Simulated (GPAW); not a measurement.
# MgGeP2 (I-42d) in GPAW: equation of state

Aim: energy against volume of MgGeP2 in PBE, for its equilibrium volume and stiffness.

Everything below comes from runs of GPAW 26.7.0. Logs are shortened: lines on timing, memory, paths and dates and some standing lists are left out, and cuts for length are marked. The log counts tension as positive stress, the text compression.

### Step 1. The crystal as given

Symmetry: I-42d, No. 122, tetragonal system. The conventional cell has a = 5.759 Å, b = 5.759 Å, c = 10.624 Å, α = 90.00°, β = 90.00°, γ = 90.00°. Ge (site symmetry -4) is surrounded by 4 P at 2.33 Å. P (site symmetry 2) has 2 Ge at 2.33 Å and 2 Mg at 2.54 Å as nearest neighbours. Mg (site symmetry -4) has 4 P at 2.54 Å as nearest neighbours.

The cell comes from a database or a generator and needn't be the stable form of this composition.

### Step 2. Equation of state, PBE

The input, run.py:

```python
from ase.eos import EquationOfState
from ase.io import Trajectory, read
from ase.units import GPa
from gpaw import GPAW, PW

atoms = read('POSCAR')

traj = Trajectory('eos.traj', 'w')
volumes, energies = [], []
for x in [0.94, 0.96, 0.98, 1.0, 1.02, 1.04, 1.06]:
    a = atoms.copy()
    a.set_cell(atoms.cell * x**(1 / 3), scale_atoms=True)
    calc = GPAW(mode=PW(800),
                xc='PBE',
                kpts={'size': (7, 7, 7), 'gamma': True},
                occupations={'name': 'fermi-dirac', 'width': 0.05},
                nbands=42,
                convergence={'density': 1e-05, 'energy': 1e-05},
                maxiter=150,
                txt=f'eos-{x:.2f}.txt')
    a.calc = calc
    energies.append(a.get_potential_energy(force_consistent=True))
    volumes.append(a.get_volume())
    p = -a.get_stress()[:3].mean() / GPa
    calc.write(f'eos-{x:.2f}.gpw')
    traj.write(a)
    print(f'{x:.2f} {volumes[-1]:10.4f} A^3 {energies[-1]:14.6f} eV {p:9.3f} GPa', flush=True)

v0, e0, B = EquationOfState(volumes, energies, eos='birchmurnaghan').fit()
print(f'V0 = {v0:.4f} A^3, E0 = {e0:.6f} eV, B0 = {B / GPa:.2f} GPa')
```

The input, POSCAR:

```
MgGeP2
1.0
   -2.8796417686      2.8796417686      5.3120331278
    2.8796417686     -2.8796417686      5.3120331278
    2.8796417686      2.8796417686     -5.3120331278
Ge P Mg
2 4 2
Direct
    0.7500000000      0.2500000000      0.5000000000
    0.0000000000      0.0000000000      0.0000000000
    0.6554368600      0.1250000000      0.0304368600
    0.0945631400      0.6250000000      0.9695631400
    0.3750000000      0.3445631400      0.4695631400
    0.8750000000      0.9054368600      0.5304368600
    0.2500000000      0.7500000000      0.5000000000
    0.5000000000      0.5000000000      0.0000000000
```

Potentials or basis: GPAW PAW data sets (gpaw-data 1.2.1), pw.

Launch:

```sh
$ OMP_NUM_THREADS=1 python run.py
```

The log of the run:

```text
__  _  _
 | _ |_)|_||  |
 |__||  | ||/\| - 26.7.0

Input parameters:
  mode=PW(ecut=800.0),
  convergence={'density': 1e-05, 'energy': 1e-05},
  kpts=MonkhorstPack(size=(7, 7, 7), gamma=True),
  maxiter=150,
  nbands=42,
  occupations=Occupations(name='fermi-dirac', width=0.05),
  xc=XC(name='PBE')

Diagonalizing LCAO Hamiltonian
Converting LCAO to pw mode

               P

           Mg
        P
            Ge
                  Mg
               P

           Ge
                      P

Atoms  # Å, Bohr magnetons
|   | symbol |         x |        y |         z |    initial magnetic moments |
|---|--------|-----------|----------|-----------|-----------------------------|
| 0 |     Ge | -0.000000 | 2.820857 |  2.601797 | ( 0.0000,  0.0000,  0.0000) |
| 1 |     Ge |  0.000000 | 0.000000 |  0.000000 | ( 0.0000,  0.0000,  0.0000) |
| 2 |      P | -1.410429 | 1.582145 |  3.902695 | ( 0.0000,  0.0000,  0.0000) |
| 3 |      P |  4.231286 | 1.238712 | -1.300898 | ( 0.0000,  0.0000,  0.0000) |
| 4 |      P |  1.238712 | 1.410429 |  1.300898 | ( 0.0000,  0.0000,  0.0000) |
| 5 |      P |  1.582145 | 1.410429 |  6.504492 | ( 0.0000,  0.0000,  0.0000) |
| 6 |     Mg |  2.820857 | 0.000000 |  2.601797 | ( 0.0000,  0.0000,  0.0000) |
| 7 |     Mg |  0.000000 | 0.000000 |  5.203594 | ( 0.0000,  0.0000,  0.0000) |

Unit cell  # Å
| periodic |         x |         y |         z |  lengths |     angles |
|----------|-----------|-----------|-----------|----------|------------|
|      yes | -2.820857 |  2.820857 |  5.203594 | 6.556818 | 129.037284 |
|      yes |  2.820857 | -2.820857 |  5.203594 | 6.556818 | 129.037284 |
|      yes |  2.820857 |  2.820857 | -5.203594 | 6.556818 |  74.950589 |

Number of symmetries: 4
Symmetry operations  # r_c * U_cc + t_c -> r_c
|   | kind |            matrix            |
|---|------|------------------------------|
| 0 |  E   |  1, 0, 0,  0, 1, 0,  0, 0, 1 |
| 1 |  C2  |  0, 1, 0,  1, 0, 0, -1,-1,-1 |
| 2 |  S4  |  0, 0, 1, -1,-1,-1,  0, 1, 0 |
| 3 |  S4  | -1,-1,-1,  0, 0, 1,  1, 0, 0 |

BZ-sampling:
  Number of BZ points: 343
  Number of IBZ points: 52

  Monkhorst-Pack size: [7, 7, 7]
  Monkhorst-Pack shift: [0, 0, 0]

K-points  # in reciprocal-cell coordinates
|     |                                coordinates |     weight |
|-----|--------------------------------------------|------------|
|   0 | (  0.00000000,   0.00000000,   0.00000000) | 0.00291545 |
|   1 | (  0.14285714,  -0.14285714,   0.00000000) | 0.01166181 |
|   2 | (  0.14285714,  -0.14285714,   0.14285714) | 0.01166181 |
|   3 | (  0.14285714,   0.00000000,   0.00000000) | 0.02332362 |
|   4 | (  0.14285714,   0.14285714,  -0.14285714) | 0.00583090 |
|   5 | (  0.28571429,  -0.28571429,  -0.14285714) | 0.01166181 |
|   6 | (  0.28571429,  -0.28571429,   0.00000000) | 0.01166181 |
|   7 | (  0.28571429,  -0.28571429,   0.14285714) | 0.01166181 |
|   8 | (  0.28571429,  -0.28571429,   0.28571429) | 0.01166181 |
|   9 | (  0.28571429,  -0.14285714,  -0.14285714) | 0.02332362 |
| ... |                                            |            |
|  51 | (  0.42857143,   0.42857143,   0.42857143) | 0.02332362 |

Plane wave coefficients: 8539
Cutoff: 800.0 eV

Spin-components: 1 (collinear spins)
Bands:           42
Projectors:      40
Spin-degeneracy: 2
Datatype:        complex128

Parallelization:
  kpt:    1
  domain: 1
  band:   1

Density:
  Valence electrons: 48.0
  Components: 1
  Grid points: [45 45 45]
  Charge: 0.0  # |e|

Potential:
  Grid points: [45 45 45]

species:
  Ge:
    name:    Germanium
    Z:       32.0
    valence: 4
    core:    28
    charge:  0.0  # [|e|]
    compensation charges:
      type: gauss
      rc: 0.32  # [Å]
      lmax: 2
    cutoffs:
      filter: 1.77  # [Å]
      core: 3.42  # [Å]
    projectors
    | kind |    occ | energy [eV] | rcut [Å] |
    |------|--------|-------------|----------|
    |   4s |  2.000 |     -11.726 |    1.005 |
    |   4p |  2.000 |      -3.896 |    1.005 |
    |    s |        |      15.485 |    1.005 |
    |    p |        |      23.315 |    1.005 |
    |    d |        |       0.000 |    1.005 |

    Using partial waves for Ge as LCAO basis

  P:
    name:    Phosphorus
    Z:       15.0
    valence: 5
    core:    10
    charge:  0.0  # [|e|]
    compensation charges:
      type: gauss
      rc: 0.30  # [Å]
      lmax: 2
    cutoffs:
      filter: 1.69  # [Å]
      core: 1.81  # [Å]
    projectors
    | kind |    occ | energy [eV] | rcut [Å] |
    |------|--------|-------------|----------|
    |   3s |  2.000 |     -13.968 |    0.953 |
    |   3p |  3.000 |      -5.506 |    0.953 |
    |    s |        |      13.244 |    0.953 |
    |    p |        |      21.705 |    0.953 |
    |    d |        |       0.000 |    0.953 |

    Using partial waves for P as LCAO basis

  Mg:
    name:    Magnesium
    Z:       12.0
    valence: 10
    core:    2
    charge:  0.0  # [|e|]
    compensation charges:
      type: gauss
      rc: 0.33  # [Å]
      lmax: 2
    cutoffs:
      filter: 1.86  # [Å]
      core: 0.54  # [Å]
    projectors
    | kind |    occ | energy [eV] | rcut [Å] |
    |------|--------|-------------|----------|
    |   2s |  2.000 |     -79.840 |    1.090 |
    |   3s |  2.000 |      -4.705 |    1.090 |
    |   2p |  6.000 |     -46.613 |    1.085 |
    |   3p |  0.000 |      -1.330 |    1.085 |
    |    d |        |       0.000 |    1.037 |

    Using partial waves for Mg as LCAO basis

Reference energy: -162306.220117  # eV

eigensolver:
  PPCG
  Converge bands: occupied
  niter=2

density mixing:
  MSR1-Mixer
  Pratt-step length: 0.05
  Maximum mixing coefficient: 0.75
  Old densities: 10
  SVD Regularization: 0.005
  Good broyden scale: 1.0
  Trust region scale: 1.0
  Backstep threshold: 4.0
  History deletion threshold: 6.0
  Fourier metric: weight=20.0, sigma=0.015

occupation numbers:
  Fermi-Dirac:
    width: 0.0500  # eV

poisson solver:
  ecut: 6400.0  # eV

xc functional:
  name: PBE with 2 nearest neighbor stencil

convergence criteria:
- Maximum integral of absolute [dens]ity change: 1e-05 electrons / valence electron
- Maximum [total energy] change in last 3 cyles: 1e-05 eV / valence electron
- Maximum integral of absolute [eigenst]ate change: 4e-08 eV^2 / valence electron
maximum number of iterations: 150

SCF iterations
|iter     | |      energy | eigst |  dens |
|---------|-|-------------|-------|-------|
|iter:   1| |  -36.980203 | +0.32 |       |
|iter:   2| |  -36.822535 | -1.60 | -0.98 |
|iter:   3| |  -36.024046 | -1.38 | -1.01 |
|iter:   4| |  -35.995595 | -1.70 | -1.69 |
|iter:   5| |  -35.985274 | -3.39 | -2.10 |
|iter:   6| |  -35.986356 | -3.95 | -2.40 |
|iter:   7| |  -35.986377 | -5.66 | -3.30 |
|iter:   8| |  -35.986381c| -6.55 | -3.81 |
|iter:   9| |  -35.986381c| -7.52c| -4.54 |
|iter:  10| |  -35.986381c| -8.30c| -5.18c|

Converged in 10 steps
Energy contributions relative to reference atoms: (reference = -162306.220117)

Energy contributions:
  Kinetic:          78.188598
  Coulomb:         -67.168535
  Zero:             -0.114753
  External:          0.000000
  Xc:              -46.891691
  Entropy:          -0.000000
  Spinorbit:         0.000000
  ----------------------------
  Free energy:     -35.986381
  Extrapolated:    -35.986381

dipole moment: (-11.390232, -15.059656, -9.424795)  # |e|*Ang

Fermi level: 5.338
Eigenvalues  # (at kpt = [0.000, 0.000, 0.000])
| band index |      eig [eV] | occ [0-2] |
|------------|---------------|-----------|
|          0 |       -70.201 |     2.000 |
|        ... |               |           |
|         16 |         0.772 |     2.000 |
|         17 |         1.299 |     2.000 |
|         18 |         1.586 |     2.000 |
|         19 |         2.704 |     2.000 |
|         20 |         2.704 |     2.000 |
|         21 |         4.442 |     2.000 |
[... 8 lines left out ...]
|         30 |         9.619 |     0.000 |
|         31 |         9.619 |     0.000 |
|        ... |               |           |
|         41 |        15.256 |     0.000 |

Gap: 1.358 eV
Transition (v -> c):
  (s=0, k=0, n=23, [0.00, 0.00, 0.00]) -> (s=0, k=0, n=24, [0.00, 0.00, 0.00])
No difference between direct/indirect transitions

Stress tensor  # eV/Ang^3
|         x |         y |         z |
|-----------|-----------|-----------|
| -0.047625 |  0.000000 |  0.000000 |
|  0.000000 | -0.047625 |  0.000000 |
|  0.000000 |  0.000000 | -0.042857 |

# Writing to eos-0.94.gpw (mode='')
```

eos-0.98.txt:

```text
SCF iterations
|iter     | |      energy | eigst |  dens |
|---------|-|-------------|-------|-------|
|iter:   1| |  -37.183772 | +0.31 |       |
|iter:   2| |  -37.027564 | -1.61 | -0.98 |
|iter:   3| |  -36.261492 | -1.39 | -1.01 |
|iter:   4| |  -36.235423 | -1.67 | -1.69 |
|iter:   5| |  -36.224920 | -3.40 | -2.09 |
|iter:   6| |  -36.226029 | -3.95 | -2.39 |
[... 47 lines left out ...]

Gap: 1.442 eV
Transition (v -> c):
  (s=0, k=0, n=23, [0.00, 0.00, 0.00]) -> (s=0, k=0, n=24, [0.00, 0.00, 0.00])
No difference between direct/indirect transitions

Stress tensor  # eV/Ang^3
|         x |         y |         z |
|-----------|-----------|-----------|
| -0.023401 | -0.000000 |  0.000000 |
| -0.000000 | -0.023401 | -0.000000 |
|  0.000000 | -0.000000 | -0.021165 |

# Writing to eos-0.98.gpw (mode='')
```

Wall time 64 min (1 thread of Arm Neoverse V1, shared host); peak memory 1.5 GiB.

What came out:

* Equilibrium volume: 22.67 Å³/atom
* Bulk modulus at fixed shape and positions: 67 GPa
* Pressure derivative of the bulk modulus: 4.4

Energy against volume, from the lowest point:
| volume (Å³/atom) | energy (meV/atom) |
| --- | --- |
| 20.703 | 41.37 |
| 21.144 | 23.82 |
| 21.584 | 11.41 |
| 22.025 | 3.63 |
| 22.465 | 0.00 |
| 22.906 | 0.11 |
| 23.346 | 3.58 |

Caveat: the cell was scaled at fixed shape and fractional positions, which overstates the stiffness of a crystal with free parameters, most of all of layers and chains.
